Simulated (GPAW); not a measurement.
The system is InPd.

```
CELL_PARAMETERS angstrom
3.27188 0.00000 0.00000
0.00000 3.27188 0.00000
0.00000 0.00000 3.27188
ATOMIC_POSITIONS crystal
In 0.00000 0.00000 0.00000
Pd 0.50000 0.50000 0.50000
```

The cell comes from a database or a generator and needn't be the stable form of this composition.

- Program: GPAW 26.7.0
- Task: relaxation of cell and atoms
- Functional: BLYP
- Potentials or basis: PAW data sets generated in the run's folder for this functional
- Cutoff: 600 eV
- Basis: pw
- k mesh: 8 × 8 × 8
- Occupations: fermi-dirac, width 0.05 eV
- Spin: no spin polarisation

At the start: pressure 11.2 GPa; volume 17.51 Å³/atom.

Task: Where does the relaxation end?

Result: Over 4 steps the energy falls by 62.2 meV/atom and the volume is 19.46 Å³/atom (+11.1 %); space group Pm-3m (No. 221, to 0.05 Å).

Step by step:
```csv
step,energy change (eV),largest force (eV/Å),pressure (GPa),volume (Å³)
1,0.0000,0.0000,11.18,35.03
2,-0.0545,0.0000,7.81,35.96
3,-0.1220,0.0000,1.21,38.42
4,-0.1244,0.0000,0.09,38.93
```

Final structure:
```
In Pd
1.0
     3.38917    0.00000    0.00000
     0.00000    3.38917    0.00000
     0.00000    0.00000    3.38917
In Pd
1 1
Direct
  0.00000 0.00000 0.00000
  0.50000 0.50000 0.50000
```

Caveat: the real-space grid changes only in steps as the cell moves.

Cost: the BLYP cell relaxation behind this (2 atoms in its input) took 54 s of wall time on one thread of Arm Neoverse V2. The host was shared, so the time is rough.
